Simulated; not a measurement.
## SnSe₂ in 13 trial structures

SnSe₂ was placed in 13 structures, taken from a database of computed structures, borrowed from other compounds or built from prototypes, and relaxed with PBEsol and then r2SCAN+rVV10, symmetry kept. Energies are static, from a final single point; gaps are the least over its mesh and special points. Computed values for non-magnetic cells; some structures come from databases, others from prototypes and may be hypothetical.

```
                        start   ends in  volume (Å³/atom)  energy, r2SCAN+rVV10 (meV/atom)  gap, r2SCAN+rVV10 (eV)        shaken (PBEsol)
                 2H-MoS2 type  P6_3/mmc             24.69                              274                   metal          falls 175 meV
         CrSi2 type (No. 139)    I4/mmm             27.00                              350                   metal           falls 81 meV
          MgH2 type (No. 136)  P4_2/mnm             27.33                              214               unsettled           falls 67 meV
                 3R-MoS2 type       R3m             24.99                              267                   metal  distorts, same energy
           MgF2 type (No. 58)      Pnnm             26.27                              173                    0.05           falls 20 meV
database cell P-3m1 (3 atoms)     P-3m1             26.31                                0                    0.93     returns (12 atoms)
                      anatase  I4_1/amd             28.07                              238                    0.41           falls 75 meV
                       rutile  P4_2/mnm             27.33                              214               unsettled           falls 67 meV
                   CdCl2 type      R-3m             26.78                                7                    0.57     returns (12 atoms)
          CaF2 type (No. 225)     Fm-3m             25.93                              559                   metal          falls 293 meV
                    CdI2 type     P-3m1             26.32                                0                    0.93     returns (12 atoms)
          PbI2 type (No. 166)      R-3m             26.78                                7                    0.57     returns (12 atoms)
                     fluorite     Fm-3m             25.93                              559                   metal          falls 258 meV
```
Energies count from the lowest cell; the last column tells what a randomly displaced small cell does when relaxed without symmetry, which tests only the distortions that fit it.

The two lowest cells, from CdI2 type and PbI2 type (No. 166), differ by 7 meV an atom, too little for a functional to decide. With PBEsol some shaken cells land within 15 meV an atom of the lowest symmetric one. Other structures, not tried here, could lie lower.

The start from database cell P-3m1 (3 atoms) relaxes into the same structure as CdI2 type. The start from CdCl2 type relaxes into the same structure as PbI2 type (No. 166). The start from rutile relaxes into the same structure as MgH2 type (No. 136). The start from fluorite relaxes into the same structure as CaF2 type (No. 225). The falls are PBEsol's, in meV an atom on the shaken cell's own mesh; a cell that falls isn't a minimum, and its place in the table may change once it distorts.

The cells in order of energy (the first three):
- CdI2 type: P-3m1, 26.32 Å³ an atom. Sn is surrounded by 6 Se at 2.71 Å; Se is surrounded by 3 Sn at 2.71 Å.
- PbI2 type (No. 166): R-3m, 26.78 Å³ an atom. Around Sn lie 6 Se at 2.71 Å; around Se lie 3 Sn at 2.71 Å.
- MgF2 type (No. 58): Pnnm, 26.27 Å³ an atom. Sn has 6 Se at 2.67–2.80 Å; Se has 3 Sn at 2.67–2.80 Å.

The lowest symmetric cell:
```
CELL_PARAMETERS angstrom
3.82555 0.00000 0.00000
-1.91277 3.31302 0.00000
0.00000 0.00000 6.23084
ATOMIC_POSITIONS crystal
Sn 0.00000 0.00000 0.00000
Se 0.33333 0.66667 0.25299
Se 0.66667 0.33333 0.74701
```

Spin-orbit coupling is left out, which matters wherever the heavy atoms make up the band edges.

Wall-clock times: r2SCAN+rVV10 single point (13 runs, 3 to 6 atoms), 5.8 to 31 s each on 2 threads; r2SCAN+rVV10 relaxation (13 runs, 3 to 6 atoms), 13 s to 1.9 min each on 2 threads; PBEsol relaxation (26 runs, 3 to 12 atoms), 3.5 s to 6.6 min each on 2 threads, plus one NVIDIA H100 GPU for 13 of the runs. They ran on 2 threads of AMD EPYC 7R13 (Zen 3), plus one NVIDIA H100 GPU for 13 of the runs. This isn't a like-for-like benchmark. The hosts were shared, and the program was a development build.
